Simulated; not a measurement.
TaF3: the effect of strain xy

TaF3:

```
CELL_PARAMETERS angstrom
3.90120 0.00000 0.00000
0.00000 3.90120 0.00000
0.00000 0.00000 3.90120
ATOMIC_POSITIONS crystal
Ta 0.00000 0.00000 0.00000
F 0.00000 0.00000 0.50000
F 0.00000 0.50000 0.00000
F 0.50000 0.00000 0.00000
```

The cell isn't the ideal one: strain_xy = 0.

Alike in all runs:

```yaml
Program: an electronic-structure code
Task: band structure
Functional: PBEsol
Potentials_or_basis: all-electron LAPW, scalar-relativistic
Cutoff: 467 eV (chosen from the basis error)
Basis_error_allowed: 0.002 eV/atom
k_mesh: 7 × 7 × 7
Occupations: fermi-dirac, width 0.05 eV
Spin: no spin polarisation
```

**Question.** One run gave: pressure 20.5 GPa. Which strain xy did it use?
A. 0.02
B. 0.04
C. 0

**Answer.** C.

```tsv
strain xy	pressure (GPa)
0	20.5
0.02	13.3
0.04	7.5
```

Timing: 3 timed runs behind this (PBEsol band structure; inputs of 4 atoms) took 17 to 31 s of wall time each, on 2 threads of Intel Xeon Platinum 8488C (Sapphire Rapids). The hosts were shared with other jobs. The program was a development build.
